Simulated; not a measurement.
The cell is the one relaxed in the Materials Project (mp-27837), not relaxed further here; entries there can be hypothetical.

An input for NaHF₂ and the output that it gave: DFT, PBE, PAW with the program's default frozen-core files, scalar-relativistic.

Command: `dft run input.yaml --threads 1 --pin off --max-ram 4096MiB --backend cpu --events-out ev --progress --plain --runs-dir out` The run took 24 s on 1 thread of Intel(R) Xeon(R) 6975P-C (Granite Rapids), on a shared host.

```yaml
crystal:
  lattice:
    - [1.6972920983, 0.9799320498, 4.5708320076]
    - [-1.6972920983, 0.9799320498, 4.5708320076]
    - [0.0, -1.9598640997, 4.5708320076]
  atoms:
    - { symbol: Na, position: [0.0, 0.0, 0.0] }
    - { symbol: H, position: [0.5, 0.5, 0.5] }
    - { symbol: F, position: [0.58291882, 0.58291882, 0.58291882] }
    - { symbol: F, position: [0.41708118, 0.41708118, 0.41708118] }
kpoints:
  mp_grid: { grid: [10, 10, 10] }
  band_path:
    path:
      - [0.0, 0.0, 0.0]
      - [0.5, 0.5, 0.5]
      - [0.8026918246, 0.1973081754, 0.5]
      - [0.5, -0.1973081754, 0.1973081754]
      - [0.5, 0.0, 0.0]
      - [0.0, 0.0, 0.0]
      - [0.3486540877, -0.3486540877, 0.0]
      - [0.6513459123, 0.0, 0.3486540877]
      - [0.5, 0.0, 0.5]
    npoints: 14
scf:
  occupations: { method: fermi_dirac, width: 0.03 }
hamiltonian:
  xc: pbe
  pseudopotentials: { kind: paw }
output:
  forces: true
  stress: true
  eigenvalues: true
  efg: { contact_densities: true }
  populations: true
  bader: true
  dos: { projected: true, de: 0.2, e_range: [-14, 8] }
  write_density: true
  write_potential: true
  elf: true
  volumetric_format: npy
```

The log:

```
basis.fft_grid_basis auto: the FFT boxes are laid along the combinations [[1, -1, 0], [0, 1, 0], [0, -1, 1]] of the cell's own vectors, 3.395, 4.973 and 3.395 Å long. The dense box has 24×36×24 points. Along the cell's own vectors, as sized, it would have 36×36×36, 2.25 times as many. Of the 12 symmetry operations that the crystal satisfies within crystal.symmetry.tolerance (time reversal apart; of a slab, those that keep its plane) the dense box along the cell's own vectors carries 12, and the one as laid loses 8 of those. basis.fft_grid_basis: typed keeps the cell's own vectors: state it where this run's energies or levels are differenced outside the engine with another run's, or held beside a run that keeps those vectors. Those combinations have planes normal to reciprocal vector 3, as the cell's own vectors have. Each planar average written beside output.write_density, output.write_potential has a row for each plane of the box: 24. The volumetric files lie along those combinations, not along the cell's own vectors: a cube or XSF file states them, and fields.json those of NumPy files.
Engine: dft
Pseudopotentials: kind: paw
Pseudopotential: Na, paw, valence charge 9, recommended cutoff 420 eV (normal)
Pseudopotential: H, paw, valence charge 1, recommended cutoff 420 eV (normal)
Pseudopotential: F, paw, valence charge 7, recommended cutoff 420 eV (normal)
Functional definition: PBE
  parameter kappa = 0.804
  parameter beta = 0.06672455060314922
  exchange = pbe_x(kappa = kappa, mu = beta*pi^2/3)
  correlation = pbe_c(beta = beta)
Crystal: 4 atoms, lattice volume = 45.614 Å³
Basis set: ecut = 420 eV, 897 PW (Γ), FFT grids on a1−a2, a2, −a2+a3, exchange–correlation on 48×72×48 points (8 copies of the dense FFT grid, shifted against one another)
Bands: 16, of which v1, the nominal top of the filled ones, is band 12 counted from 1 (11 counted from 0)
Symmetry: 12 space group operations
Space group: R-3m (ITA 166), of the structure as read, at distance tolerance 3.6e-5 Å
k-points: 116 of 1000
Non-local potential: Na, projectors of the file, l = 0: 3, l = 1: 2, l = 2: 1
Non-local potential: H, projectors of the file, l = 0: 2, l = 1: 1
Non-local potential: F, projectors of the file, l = 0: 2, l = 1: 2, l = 2: 1
PAW form: soft (Blöchl's): semilocal exchange-correlation on the pseudo side does not see the compensation charge
PAW one-centre angular grid: Na, 110 points (default); XC on 64 Gauss nodes
PAW one-centre angular grid: H, 110 points (default); XC on 64 Gauss nodes
PAW one-centre angular grid: F, 110 points (default); XC on 64 Gauss nodes
Initial density: superposition of atomic densities (neutral atoms: chi_scale 0, normalization atom), corrected by the library's trained network
Initial wavefunctions: pseudopotential atomic-orbital guess
Functional: x = pbe(κ = 0.804, μ = 0.2195149727645171), c = pbe(β = 0.06672455060314922)
SCF iter   1: F=—  HF=-3122.431389 eV  |F-HF|=—  |Δ(HF+E_count)|=         —  Δρ=1.28e-3  dr2=1.91e-4  ethr=1.77e-3  ⟨swp⟩=6.0  Hψ=9753  notcnv=0
preconditioner: auto → none  [insulator: Δε(μ)=7.129 eV  Ē_g=22.807 eV  σ=0.030 eV  W_gap=1.00  n_scr=14 (ndim 8)  ℏωp=25.8 eV  f_vac=0.245  D(μ)=0.00/eV (n_scr^D=0)  ε∞_Penn≈2.3]
SCF iter   2: F=—  HF=-3122.432281 eV  |F-HF|=—  |Δ(HF+E_count)|=   8.92e-4  Δρ=6.50e-4  dr2=4.56e-5  ethr=7.95e-7  ⟨swp⟩=2.1  Hψ=4602  notcnv=0
SCF iter   3: F=—  HF=-3122.432617 eV  |F-HF|=—  |Δ(HF+E_count)|=   3.36e-4  Δρ=2.86e-4  dr2=2.14e-5  ethr=1.90e-7  ⟨swp⟩=2.0  Hψ=3469  notcnv=0
SCF iter   4: F=—  HF=-3122.432617 eV  |F-HF|=—  |Δ(HF+E_count)|=   1.22e-7  Δρ=3.62e-5  dr2=2.57e-7  ethr=8.92e-8  ⟨swp⟩=2.0  Hψ=2605  notcnv=0
iter 5 did not close the SCF: its close was put off for the readings that it lacked (scf_convergence_deferred on its scf_iter line)
SCF iter   5: F=-3122.432618 eV  HF=-3122.432618 eV  |F-HF|=1.04e-7  |Δ(HF+E_count)|=   3.58e-7  Δρ=1.19e-5  dr2=2.24e-8  ethr=1.07e-9  ⟨swp⟩=2.0  Hψ=2912  notcnv=0
SCF iter   6: F=-3122.432618 eV  HF=-3122.432618 eV  |F-HF|=7.33e-10  |Δ(HF+E_count)|=   1.09e-7  Δρ=2.40e-6  dr2=1.44e-9  ethr=9.35e-11  ⟨swp⟩=5.5  Hψ=10462  notcnv=0
SCF 1 converged in 6 iterations: F = -3122.432618 eV  dr2 = 1.44e-9
  greatest PAW one-centre occupation: 0.999 electrons in one spin orbital (limit 2), on the Na atom at site 0 (counted from 0), in its partial waves of l = 0
NSCF: frozen V_eff on 113 k-points
SCF converged after 6 iterations
Free energy (F): -3122.432618 eV
Harris-Foulkes:  -3122.432618 eV  (|F-HF|=7.33e-10)
Internal energy: -3122.432618 eV  (E = F + TS)
E sigma→0 (E₀):  -3122.432618 eV
Fermi energy:    2.201746 eV
--- Per-component energies (eV) ---
  E_band       = -332.027066
  E_kinetic    = 549.469920
  E_local      = -2638.043711  (includes V_loc(G=0)·N_el)
  E_nonlocal   = 263.874905
  E_hartree    = 966.527950
  E_xc         = -208.566359
  E_vxc        = -267.553358  (∫ρ·V_xc dr)
  E_paw        = -665.081438  (= ΣΔE_a)
  E_vpaw       = -172.834980  (= ΣTr[D̂ρ^β])
  E_aug_tail   = 0.003235  (compensation charges beyond the density's cutoff)
  E_ewald      = -1390.617121
  E_smearing   = -0.000000  (= −TS)
  E_closure    = -0.000000  (closes the sum)
  Σ components = -3122.432618   (vs F -3122.432618, Δ=0.00e0)
--- Forces (eV/Å), atoms counted from 1 ---
  atom   1  Na    -0.00000000    -0.00000000     0.00000000
  atom   2  H     -0.00000000    -0.00000000     0.00000000
  atom   3  F      0.00000000    -0.00000000     0.03464101
  atom   4  F      0.00000000     0.00000000    -0.03464101
  max |Σ_I F_I| component: 2.31e-18 eV/Å
--- Stress (GPa, compression-positive) ---
        3.227220       0.000000      -0.000000
        0.000000       3.227220      -0.000000
       -0.000000      -0.000000       4.048410
  P = ⅓ Tr σ = 3.5009 GPa (35.009 kbar)
--- PAW observables at the nuclei: V_zz in 10²¹ V/m², potentials from the cell's mean, atoms counted from 1 ---
  atom   1  Na V_zz =    +0.443038   η = 0.0000   by run symmetry: allowed
            electrostatic potential = -975.066567 V   contact ρ = 5904.175379 e/Å³
  atom   2  H  V_zz =    +0.995961   η = 0.0000   by run symmetry: allowed
            electrostatic potential = -32.761630 V   contact ρ = 2.154457 e/Å³
  atom   3  F  V_zz =   +10.193129   η = 0.0000   by run symmetry: allowed
            electrostatic potential = -732.750157 V   contact ρ = 3126.218218 e/Å³
  atom   4  F  V_zz =   +10.193129   η = 0.0000   by run symmetry: allowed
            electrostatic potential = -732.750157 V   contact ρ = 3126.218218 e/Å³
--- Band table (eV; the first three rows and the last of 116) ---
  k-point 0: bands = ["-47.8084", "-21.9710", "-20.8988", "-19.6989", "-19.6989", "-19.4679", "-6.4536", "-1.9050", "-1.9050", "-1.6550", "-1.6550", "-1.5898", "5.7203", "12.0609", "13.3177", "16.2267"]
  k-point 1: bands = ["-47.8078", "-21.9729", "-20.8790", "-19.7010", "-19.6917", "-19.4882", "-6.4176", "-2.0427", "-1.9232", "-1.7382", "-1.6642", "-1.5581", "6.0044", "12.1483", "13.4258", "16.1284"]
  k-point 2: bands = ["-47.8063", "-21.9778", "-20.8243", "-19.7065", "-19.6745", "-19.5427", "-6.3219", "-2.3761", "-1.9704", "-1.8517", "-1.6882", "-1.5787", "6.7707", "12.3413", "13.7418", "15.1780"]
  k-point 115: bands = ["-47.8084", "-21.9586", "-20.8210", "-19.6989", "-19.6989", "-19.6073", "-5.8150", "-2.5786", "-2.1267", "-2.1267", "-1.4143", "-1.4143", "7.4573", "8.7167", "15.0417", "18.0984"]
--- Löwdin populations: 4 sites ---
  site symbol       q [e]
     0     Na      8.1952
     1      H      0.5595
     2      F      7.5824
     3      F      7.5824
  spilling = 0.003350 (of n_electrons = 24.000000)
--- Bader charges: 4 sites ---
  site symbol  charge [e]  shift [e]
     0     Na      0.8935     0.0006
     1      H      0.7185     0.0034
     2      F     -0.8060     0.0014
     3      F     -0.8060     0.0014
  estimated error of the sums over rays = 2.1e-4 e
```
